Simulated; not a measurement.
An elastic constant from a strain scan in Al2O3

All numbers below come from an electronic-structure code, DFT PBE, scalar-relativistic, plane waves, PAW. Settings: plane waves to 420 eV, k-mesh 6×6×6 (Γ-centred), Gaussian smearing 0.05 eV. No spin polarisation. Energies are free energies at this smearing, counted from the undisturbed cell; pressure is positive in compression.

The undisturbed cell (relaxed at this level):

```
Al O
1.0
     2.40435    1.38815    4.37448
    -2.40435    1.38815    4.37448
     0.00000   -2.77631    4.37448
Al O
4 6
Cartesian
  0.0000 0.0000 11.1831
  0.0000 0.0000 8.5021
  0.0000 0.0000 1.9403
  0.0000 0.0000 4.6214
  -0.9320 -1.3882 5.4681
  1.6682 -0.1131 5.4681
  -0.7362 1.5012 5.4681
  0.9320 1.3882 7.6553
  -1.6682 0.1131 7.6553
  0.7362 -1.5012 7.6553
```

The cell is strained by ε times the Voigt pattern (0, 0, 0, 1, 0, 0) (xx, yy, zz, yz, xz, xy; engineering shear) with fractional coordinates fixed. The cell holds 10 atoms in V0 = 87.60 Å³. The stress column is τ = (1/V0) dE/dε, got from the stress tensor σ (compression positive) at each point as −det(1 + εP) σ : P(1 + εP)⁻¹, with P the pattern as a tensor.

```
      ε  ΔE (meV/atom)  τ (GPa)
-0.0750         22.620  -11.169
-0.0500          9.968   -7.350
-0.0250          2.468   -3.639
 0.0000          0.000    0.000
 0.0250          2.446    3.607
 0.0500          9.858    7.219
 0.0750         22.212   10.878
 0.0875         30.295   12.735
 0.1000              ?        ?
```

Problem. Which combination of elastic constants does this scan measure, and how large is it?

Solution. For small ε, τ = τ0 + Kε with K = pᵀCp, which for this pattern is C44 in the Cartesian frame shown. The parabola through τ at ε = -0.0250, 0 and 0.0250 has slope K = 145 GPa at zero. The energies per cell, E = NΔE, of the same two points give K = 2[E(ε₊)/ε₊ − E(ε₋)/ε₋]/[(ε₊ − ε₋)V0] = 144 GPa, in agreement. These are clamped-ion values.

Problem. Predict the withheld row at ε = 0.1000 from the harmonic law, and compare.

Solution. ΔE = V0(τ0 ε + Kε²/2)/N = 39.618 meV/atom and τ = 14.49 GPa. The calculation gives 39.620 meV/atom and 14.62 GPa, a miss of 0.01 meV/atom at most, so the harmonic law still holds here.

Forces appear on the atoms along this scan, and letting them relax would lower the energy and soften the response.

Timing: 10 of the runs behind this (PBE single point; inputs of 10 atoms) needed 2.5 to 3.7 s of wall time each (median 2.7 s), on 2 threads of Arm Neoverse V2 or Intel Xeon 6975P-C (Granite Rapids). Launch command: `dft run input.yaml --threads 2 --pin off --max-ram 5120MiB --backend cpu --events-out ev --progress --plain --runs-dir out`. The hosts were shared with other jobs. The program was a development build.
